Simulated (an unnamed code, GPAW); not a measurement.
## TiAu: 3 runs at one level of theory

```xyz
2
Lattice="3.2540 0.0000 0.0000 0.0000 3.2540 0.0000 0.0000 0.0000 3.2540" Properties=species:S:1:pos:R:3 pbc="T T T"
Au    0.0000    0.0000    0.0000
Ti    1.6270    1.6270    1.6270
```

Measurements of this composition are mostly on another form, of space group No. 51.

Alike in all runs: task band structure; functional PBEsol; k mesh 8 × 8 × 8; occupations fermi-dirac, width 0.05 eV; no spin polarisation; no spin-orbit coupling. Pressure is positive in compression and, in plane waves, holds the error of the finite cutoff, which the unnamed code's Pulay term estimates and takes out.

| program and potentials | plane-wave cutoff (eV) | notes | band gap (eV) | pressure (GPa) |
| --- | --- | --- | --- | --- |
| unnamed code, all-electron LAPW, scalar-relativistic | - | - | no gap | -4.99 |
| GPAW, PAW data sets generated for this functional | 600 | 11.5 valence electrons an atom on average | no gap | -4.48 |
| unnamed code, PAW datasets made for the crystal | 260 | 15.5 valence electrons an atom on average | no gap | -4.99 |

None finds a gap. The pressure spans -4.99 (unnamed code, PAW datasets made for the crystal) to -4.48 GPa (GPAW, PAW data sets generated for this functional), with all-electron results at -4.99.

The functional is the same throughout but for its coding, so the spread measures potentials, basis and numerics; runs on potential files found faulty are left out.

All three calculations describe cubic TiAu as a metal under tension: at this lattice parameter the negative pressure means the cell would contract if allowed to relax, so the chosen volume lies above the PBEsol equilibrium for this structure. The absence of a gap follows from the electron count. The Au 5d shell is essentially full and lies well below the Fermi level, while the Ti 3d states, broadened by hybridisation with Au and with one another, are only partly filled.

The all-electron pressure of -4.99 GPa is matched by the PAW datasets made for the crystal; the smaller tension in GPAW may come from its smaller valence space or from residual basis error. Either way, the sign of the pressure is secure.

The CsCl-type arrangement is the high-temperature parent phase, which transforms martensitically to the orthorhombic form on cooling. Partly filled Ti d bands near the Fermi level probably help drive that distortion, but a metallic band structure and a pressure at one fixed cubic geometry do not establish the instability.

Wall time of the runs with 2 atoms in the input: PBEsol band structure in the unnamed code (2 runs), 10 to 47 s each. They ran on one thread of various processors. The hosts were shared with other jobs. The unnamed code was a development build.
